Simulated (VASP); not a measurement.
**LiTiS2: equation of state with PBE**

LiTiS2:

```xyz
4
Lattice="3.4383 0.0000 0.0000 -1.7192 2.9777 0.0000 0.0000 0.0000 6.1749" Properties=species:S:1:pos:R:3 pbc="T T T"
Ti    0.0000    0.0000    0.0000
S     0.0000    1.9851    1.4639
S     1.7192    0.9926    4.7110
Li    0.0000    0.0000    3.0875
```

The cell comes from a database or a generator and needn't be the stable form of this composition.

```yaml
Program: VASP 6.6.1
Task: equation of state
Functional: PBE
Potentials_or_basis: VASP PAW PBE potentials, release 64 (Ti_sv, S, Li_sv)
Cutoff: 520 eV
k_mesh: 9 × 9 × 5
Occupations: fermi-dirac, width 0.05 eV
Spin: no spin polarisation
```

The equilibrium volume is 15.93 Å³/atom and the bulk modulus at fixed shape and positions is 90 GPa. The pressure derivative of the bulk modulus is 4.1.

Energy against volume, from the lowest point:
| volume (Å³/atom) | energy (meV/atom) |
| --- | --- |
| 14.856 | 22.43 |
| 15.173 | 10.61 |
| 15.489 | 3.28 |
| 15.805 | 0.00 |
| 16.121 | 0.38 |
| 16.437 | 4.06 |
| 16.753 | 10.72 |

All runs of the series together: 10 min on 1 thread of Intel(R) Xeon(R) Platinum 8488C (Sapphire Rapids) (shared host).

Caveat: the cutoff is under 1.25 times the usual one of these potentials, so pressure, stress and relaxed cells hold a basis-set (Pulay) error; the cell was scaled at fixed shape and fractional positions, which overstates the stiffness of a crystal with free parameters, most of all of layers and chains.
